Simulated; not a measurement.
# SnSb, space group Fm-3m: an all-electron LAPW single point

Computed with the program's Python interface.

Input file `snsb.xyz`:
```text
2
Lattice="0.0 3.065 3.065 3.065 0.0 3.065 3.065 3.065 0.0" Properties=species:S:1:pos:R:3 pbc="T T T"
Sn    0.00000000    0.00000000    0.00000000
Sb    3.06500000    3.06500000    3.06500000
```

Typed at the interpreter:
```pycon
>>> import warnings
>>> import dft as az
>>> import numpy as np
>>> BETA = 0.1
>>> XC = 'PBEsol'
>>> TOLERANCE = 1e-08
>>> OCCUPATIONS = 'methfessel_paxton'
>>> K_DENSITY = 3.4
>>> warnings.simplefilter('ignore', az.DeckWarning)
>>> crystal = az.Crystal.from_extxyz('snsb.xyz')
>>> crystal.resolved().sites[-1]
Site(symbol='Sb', position=(0.5, 0.5, 0.5), moment=None, axis=None, held=None, saved=None)
>>> calculation = (
...     crystal.calculation()
...     .mixing('anderson', beta=BETA)
...     .functional(XC)
...     .scf(tolerance=TOLERANCE, algorithm='density_mixing')
...     .occupations(OCCUPATIONS, width=150 * az.meV)
...     .kpoints(density=K_DENSITY)
...     .pseudopotentials('all_electron', lapw=True)
...     .band_table()
... )
>>> planned = calculation.session().plan(threads=1)
>>> facts = planned.describe()
>>> print('plan:', facts['n_bands'], 'bands,', len(facts['kpoints_frac']), 'k-points, plane waves', facts['n_pw_range'], 'grid', facts['fft_dense'])
plan: 27 bands, 20 k-points, plane waves [459, 489] grid [24, 24, 24]
>>> result = planned.execute()

>>> summary = result.report
>>> summary['n_kpoints'], summary['n_symmetry_ops'], summary['n_pw']
(20, 48, 459)
>>> sorted(key for key in summary if key.endswith('_ev'))
['eigenvalues_ev', 'energy_sigma0_ev', 'entropy_ts_ev', 'fermi_energy_ev', 'free_energy_ev', 'gap_by_band_count_ev', 'harris_foulkes_ev', 'internal_energy_ev', 'lagrangian_above_aufbau_ev', 'lagrangian_ev', 'lagrangian_sigma0_ev', 'loop_eigenvalues_ev', 'loop_fermi_energy_ev', 'occupations_fermi_energy_ev', 'residual_norms_ev']
>>> summary['kweights']
[0.0029154518950437317, 0.023323615160349854, 0.023323615160349854, 0.023323615160349854, 0.01749271137026239, 0.06997084548104957, 0.06997084548104957, 0.06997084548104957, 0.06997084548104957, 0.03498542274052478, 0.01749271137026239, 0.06997084548104957, 0.06997084548104957, 0.03498542274052478, 0.01749271137026239, 0.03498542274052478, 0.06997084548104957, 0.13994169096209913, 0.06997084548104957, 0.06997084548104957]
>>> energy = summary['free_energy_ev']
>>> print('SnSb: {:.6f} eV = {:.6f} Ry = {:.6f} Ha'.format(energy, energy / 13.605693, energy / 27.211386))
SnSb: -344306.851393 eV = -25306.087047 Ry = -12653.043524 Ha
>>> print('Fermi level {:.4f} eV, {} k-points, {} symmetry operations'.format(summary['fermi_energy_ev'], summary['n_kpoints'], summary['n_symmetry_ops']))
Fermi level 12.6169 eV, 20 k-points, 48 symmetry operations
>>> table = np.array(summary['eigenvalues_ev']) - summary['fermi_energy_ev']
>>> filling = np.array(summary['occupations'])
>>> weights = np.tile(summary['kweights'], len(table) // len(summary['kweights']))
>>> print('band   lowest  highest (eV from E_F)  electrons')
band   lowest  highest (eV from E_F)  electrons
>>> for band in range(table.shape[1]):
...     if table[:, band].max() > -10:
...         print(f'{band + 1:4d} {table[:, band].min():8.3f} {table[:, band].max():8.3f} {weights @ filling[:, band]:18.4f}')
...
  19  -11.667   -8.816             2.0000
  20   -7.768   -2.370             2.0000
  21   -4.925   -0.196             2.0016
  22   -3.457   -0.012             1.9131
  23   -2.742    1.293             1.0853
  24    1.172    4.627            -0.0000
  25    1.182    6.697            -0.0000
  26    1.840    7.047            -0.0000
  27    4.581    8.686             0.0000
>>> print('electrons counted from the table:', round(float(weights @ filling.sum(axis=1)), 5))
electrons counted from the table: 45.0
>>> errors = summary['lapw_basis_errors']
>>> print(f'estimated basis error {1000 * errors["total_ev_per_atom"]:.3f} meV/atom, target {1000 * errors["basis_error_target_ev_per_atom"]:.3f}')
estimated basis error 0.084 meV/atom, target 0.250
>>> for sphere in errors['spheres']:
...     print(f'  {sphere["species"]:2s} muffin-tin radius {sphere["muffin_tin_radius_ang"]:.3f} A, core shells {sphere["core_shells"]}')
...
  Sn muffin-tin radius 1.538 A, core shells 6
  Sb muffin-tin radius 1.527 A, core shells 6
```

Caveats:
- The settings weren't tested for convergence.
- The computed bands are complete only to about 4.6 eV above the Fermi level.
- For a metal this k-point mesh is coarse: on a finer one energies can move by several to tens of meV an atom and pressures by half a GPa or more, differences at one mesh by less.
- An absolute Fermi energy rests on an arbitrary zero of the periodic potential and has no direct meaning.
- A gap by band count of zero or less means overlapping bands, a metal, and at an odd count of electrons it is no gap at all.
- The starting cell is as deposited in a crystallographic database; the results hold for this polymorph, which needn't be the stable one.
- Levels are Kohn-Sham eigenvalues on this mesh, without spin-orbit coupling.
- Hardware and time: 12 s on 1 thread of Intel(R) Xeon(R) Platinum 8259CL CPU @ 2.50GHz (Skylake/Cascade Lake), on a shared host, peak memory 0.42 GiB.

(Lines on the test bed's own set-up are left out of the output.)
